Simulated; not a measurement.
## P: the effect of target pressure

Crystal: P.

```
P
1.0
     1.72573    0.99635    3.12968
    -1.72573    0.99635    3.12968
     0.00000   -1.99270    3.12968
P
2
Direct
  0.77292 0.77292 0.77292
  0.22708 0.22708 0.22708
```

This isn't the form of P at room conditions, which is orthorhombic.

Alike in all runs:

* Program: an electronic-structure code
* Task: relaxation of cell and atoms
* Functional: PBEsol
* Potentials or basis: built-in PAW
* Cutoff: 420 eV (not typed: the program's choice for these potentials)
* k mesh: 9 × 9 × 9
* Occupations: fermi-dirac, width 0.05 eV
* Spin: no spin polarisation

Each run relaxes the cell or the atoms first.

```tsv
target pressure	relaxed volume (Å³/atom)
0 GPa	15.05
2 GPa	14.72
5 GPa	13.91
10 GPa	13.34
20 GPa	12.59
30 GPa	?
```

Q: What does the run with target pressure 30 GPa give?

A: Relaxed volume 12.01 Å³/atom.

Worked out: A parabola through the other rows of the relaxed volume, of slope 0.0985 Å³/atom per GPa there, extrapolates to 13.03 Å³/atom, against the run's 12.01.

Caveats: the plane-wave basis is chosen anew once the cell has moved, so the energies of steps on either side of that aren't comparable; the PAW data sets come from PBE, with cores solved anew for the run's functional, which leaves a small shift of forces and pressure; the volume moved by over 15 % (some runs).

Timing: 6 timed runs behind this (PBEsol cell relaxation; inputs of 2 atoms) took 12 to 20 s of wall time each (median 15 s), on 2 threads of AMD EPYC 7R43 (Zen 3). Launch command: `dft run input.yaml --threads 2 --pin off --max-ram 5632MiB --backend cpu --events-out ev --progress --plain --runs-dir out`. The hosts were shared, and the program was a development build.
